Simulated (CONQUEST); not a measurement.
# CuS2 (Villamaninite) (Pa-3) in CONQUEST: reference runs

How does CuS2 (Villamaninite) come out in PBE? The cell is run as given and disturbed.

All numbers are computed with CONQUEST 1.3; they aren't measurements. Logs are shortened: lines on timing, memory, paths and dates and some standing lists are left out, and cuts for length are marked.

### Step 1. The structure

It takes space group Pa-3 (No. 205, cubic). Conventional cell: a = 5.789 Å, b = 5.789 Å, c = 5.789 Å, α = 90.00°, β = 90.00°, γ = 90.00°. Around Cu (site symmetry -3) lie 6 S at 2.45 Å. Around S (site symmetry 3) lie 1 S at 2.03 Å.

### Step 2. Single point, PBE

Conquest_input

```
IO.Title CuS2
IO.Coordinates coords.dat
IO.FractionalAtomicCoords T
IO.Iprint 2
IO.Iprint_init 1
General.NumberOfSpecies 2
General.PseudopotentialType hamann
AtomMove.TypeOfRun static
AtomMove.FullStress T
Grid.GridCutoff 150
DM.SolutionMethod diagon
Diag.MPMesh T
Diag.GammaCentred T
Diag.MPMeshX 5
Diag.MPMeshY 5
Diag.MPMeshZ 5
Diag.kT 0.00183747
minE.SCTolerance 1e-6
SC.MaxIters 100
IO.AtomChargeOutput T
IO.DumpChargeDensity T
IO.DumpESPot T
%block ChemicalSpeciesLabel
1 63.550 Cu
2 32.070 S
%endblock
```

coords.dat

```
   10.9398135081     0.0000000000     0.0000000000
    0.0000000000    10.9398135081     0.0000000000
    0.0000000000     0.0000000000    10.9398135081
12
  0.5000000000   0.5000000000   0.0000000000 1 T T T
  0.0000000000   0.5000000000   0.5000000000 1 T T T
  0.5000000000   0.0000000000   0.5000000000 1 T T T
  0.0000000000   0.0000000000   0.0000000000 1 T T T
  0.8987800000   0.1012200000   0.6012200000 2 T T T
  0.3987800000   0.8987800000   0.8987800000 2 T T T
  0.1012200000   0.3987800000   0.1012200000 2 T T T
  0.6012200000   0.6012200000   0.3987800000 2 T T T
  0.1012200000   0.8987800000   0.3987800000 2 T T T
  0.6012200000   0.1012200000   0.1012200000 2 T T T
  0.8987800000   0.6012200000   0.8987800000 2 T T T
  0.3987800000   0.3987800000   0.6012200000 2 T T T
```

Potentials or basis: PseudoDojo NC PBE, DZP, grid cutoff 150 Ha.

Run with:

```console
> OMP_NUM_THREADS=1 Conquest
```

Log:

```text
Simulation cell dimensions:    10.9398 a0 x    10.9398 a0 x    10.9398 a0

      Atomic coordinates (a0)
         Atom         X         Y         Z  Species
            1    5.4699    5.4699    0.0000        1
            2    0.0000    5.4699    5.4699        1
            3    5.4699    0.0000    5.4699        1
            4    0.0000    0.0000    0.0000        1
            5    9.8325    1.1073    6.5772        2
            6    4.3626    9.8325    9.8325        2
            7    1.1073    4.3626    1.1073        2
            8    6.5772    6.5772    4.3626        2
            9    1.1073    9.8325    4.3626        2
           10    6.5772    1.1073    1.1073        2
           11    9.8325    6.5772    9.8325        2
           12    4.3626    4.3626    6.5772        2

         Monkhorst-Pack mesh:   5 x   5 x   5 gamma-centred
        This calculation includes non-local pseudopotentials,
         with a maximum core radius of      7.11619042

    Job title: CuS2
    Job to be run: static calculation

[... 5 lines left out ...]
      Using Fermi-Dirac smearing

    Integration grid size:     64 x   64 x   64

    Integration grid spacing:  0.171 a0 x 0.171 a0 x 0.171 a0

    Number of species:  2
    --------------------------------------------------------
    |   #  mass (au)  Charge (e)  SF Rad (a0)  NSF  Label  |
    --------------------------------------------------------
    |   1     63.550      19.000        7.350   19  Cu     |
    |   2     32.070       6.000        6.325   13  S      |
    --------------------------------------------------------
          SCF tolerance:                 0.00000100
          SCF iterations:               100

    The functional used will be GGA PBE96

           radial cut-off to be used is taken to be max PAO cut-off radius for this species:    7.116190

           greatest ang. mom. for making density from PAOs:  2

           radial cut-off to be used is taken to be max PAO cut-off radius for this species:    6.083497

           greatest ang. mom. for making density from PAOs:  2
    Minimum blocs/proc is     4096. Maximum blocs/proc is     4096
    set_atom_dens: In set_atomic_density, electrons :     124.000000000000
 matrix_size & matrix_size_padH =          180         180

    Screened ion int: energy:    -722.714261954486 Ha

    new_SC_potl: Starting.  Tolerance:  0.10000E-05

    PulayMixSC: Starting Pulay mixing, A_up =  0.500 A_dn =  0.500
    PulayMixSC: Spin non-polarised calculation.
          Harris-Foulkes Energy            :      -846.897115322404034 Ha
          GroundState Energy (E-(1/2)TS)   :      -846.898467650897487 Ha
          Free Energy (E-TS)               :      -846.899819979391054 Ha
          DFT Total Energy                 :      -845.666209852485281 Ha
          Total number of electrons        :       124.000000000002117
    PulayMixSC: Pulay iteration     1 residual:              0.42305E-02
          Harris-Foulkes Energy            :      -847.101489368001353 Ha
          GroundState Energy (E-(1/2)TS)   :      -847.101919836543061 Ha
          Free Energy (E-TS)               :      -847.102350305084656 Ha
          DFT Total Energy                 :      -845.894506866324946 Ha
          Total number of electrons        :       124.000057263041299
    PulayMixSC: Pulay iteration     2 residual:              0.38489E-02
          Harris-Foulkes Energy            :      -846.693079376261039 Ha
          GroundState Energy (E-(1/2)TS)   :      -846.693547762955177 Ha
          Free Energy (E-TS)               :      -846.694016149649201 Ha
          DFT Total Energy                 :      -846.628926562032802 Ha
          Total number of electrons        :       124.000071895869581
    PulayMixSC: Pulay iteration     3 residual:              0.94723E-03
          Harris-Foulkes Energy            :      -846.681340792483979 Ha
          GroundState Energy (E-(1/2)TS)   :      -846.681937384343200 Ha
          Free Energy (E-TS)               :      -846.682533976202308 Ha
          DFT Total Energy                 :      -846.657106756680037 Ha
          Total number of electrons        :       124.000095537411909
    PulayMixSC: Pulay iteration     4 residual:              0.59227E-03
          Harris-Foulkes Energy            :      -846.676181185253085 Ha
          GroundState Energy (E-(1/2)TS)   :      -846.676714667092483 Ha
          Free Energy (E-TS)               :      -846.677248148931767 Ha
          DFT Total Energy                 :      -846.676092188715870 Ha
          Total number of electrons        :       124.000108706959438
    PulayMixSC: Pulay iteration     5 residual:              0.40971E-04
          Harris-Foulkes Energy            :      -846.676155974985136 Ha
          GroundState Energy (E-(1/2)TS)   :      -846.676691329845426 Ha
          Free Energy (E-TS)               :      -846.677226684705829 Ha
          DFT Total Energy                 :      -846.676140026986786 Ha
          Total number of electrons        :       124.000109141760248
    PulayMixSC: Pulay iteration     6 residual:              0.16235E-04
          Harris-Foulkes Energy            :      -846.676150493172941 Ha
          GroundState Energy (E-(1/2)TS)   :      -846.676688237841290 Ha
          Free Energy (E-TS)               :      -846.677225982509754 Ha
          DFT Total Energy                 :      -846.676139103473361 Ha
          Total number of electrons        :       124.000108241477932
    PulayMixSC: Pulay iteration     7 residual:              0.12471E-04
          Harris-Foulkes Energy            :      -846.676150157568259 Ha
          GroundState Energy (E-(1/2)TS)   :      -846.676686793816543 Ha
          Free Energy (E-TS)               :      -846.677223430064828 Ha
          DFT Total Energy                 :      -846.676150157268921 Ha
          Total number of electrons        :       124.000109249708117
    PulayMixSC: Pulay iteration     8 residual:              0.19100E-06
    PulayMixSC: Reached SCF tolerance of  0.19100E-06 after      8 iterations
      | Number of electrons      =       124.000109
      |* band energy as 2Tr[K.H] =      -133.610828860743254 Ha
      |  screened ion-ion energy =      -722.714261954485778 Ha
      |  Ha correction           =         7.602673983641425 Ha
      |  XC correction           =         2.046258343062157 Ha
      | GS Energy as E-(1/2)TS   =      -846.676686793816543 Ha
      | Free Energy as E-TS      =      -846.677223430064828 Ha
      |* Harris-Foulkes energy   =      -846.676150157568259 Ha
      |* DFT total energy        =      -846.676150157268921 Ha
      |  estimated accuracy      =        -0.000000000299337 Ha

    force: Forces on atoms (Ha/a0)
    force:  Atom   X              Y              Z
    force:     1   0.0000000000   0.0000000000   0.0000000000
    force:     2  -0.0000000000   0.0000000000  -0.0000000000
    force:     3   0.0000000000   0.0000000000  -0.0000000000
    force:     4   0.0000000000   0.0000000000  -0.0000000000
    force:     5  -0.0033855550   0.0033855550   0.0033855550
    force:     6  -0.0033855550  -0.0033855550  -0.0033855550
    force:     7   0.0033855550  -0.0033855550   0.0033855550
    force:     8   0.0033855550   0.0033855550  -0.0033855550
    force:     9   0.0033855550  -0.0033855550  -0.0033855550
    force:    10   0.0033855550   0.0033855550   0.0033855550
    force:    11  -0.0033855550   0.0033855550  -0.0033855550
    force:    12  -0.0033855550  -0.0033855550   0.0033855550

    force: Maximum force :        0.00338556(Ha/a0) on atom         8 in z direction
    force: Force Residual:        0.00478790 Ha/a0
    force: Total stress:         -2.54145676    -0.00000000     0.00000000 GPa
                            -0.00000000    -2.54145676    -0.00000000
                             0.00000000    -0.00000000    -2.54145676
    force: Average pressure:      2.54145676 GPa

    force: Finished force
    get_E_and_F: Change in energy during last step of electronic optimisation:  0.33560E-06

    BIBLIOGRAPHY: Please consider citing the following references in the conquest.bib file

    CONQUEST:         Bowler2002pt, Miyazaki2004, Nakata2020
    Basis:            Bowler2019
    DM:               Bowler:2006xr
    Pseudopotentials: Hamann2013, Bowler2019
    XC functional:    Perdew1996
```

It took 3.4 min on 1 thread of Intel Xeon Platinum 8259CL at 2.50GHz (Skylake/Cascade Lake), shared host; peak memory 1.8 GiB.

Results:

```
Free energy            : -23039.2610 eV
Pressure               : 2.5 GPa
Largest force          : 0.302 eV/Å
Band gap on the k mesh : none (metal or under the smearing width)
```

Forces on the atoms (eV/Å):
```
Cu   0.000  0.000  0.000
Cu   0.000  0.000  0.000
Cu   0.000  0.000  0.000
Cu   0.000  0.000  0.000
S   -0.174  0.174  0.174
S   -0.174 -0.174 -0.174
S    0.174 -0.174  0.174
S    0.174  0.174 -0.174
S    0.174 -0.174 -0.174
S    0.174  0.174  0.174
S   -0.174  0.174 -0.174
S   -0.174 -0.174  0.174
```

Levels at points of the mesh, in eV from the Fermi level:
```csv
k point,band 59,band 60,band 61,band 62,band 63,band 64,band 65,band 66
"(0.00, 0.00, 0.00)",-1.53,0.61,0.61,0.61,1.25,1.25,1.96,3.42
```

Caveat: the basis of atomic orbitals isn't converged, which shifts pressures, moduli and gaps; the run has no spin polarisation.

(Part 1 of 2 ends here.)
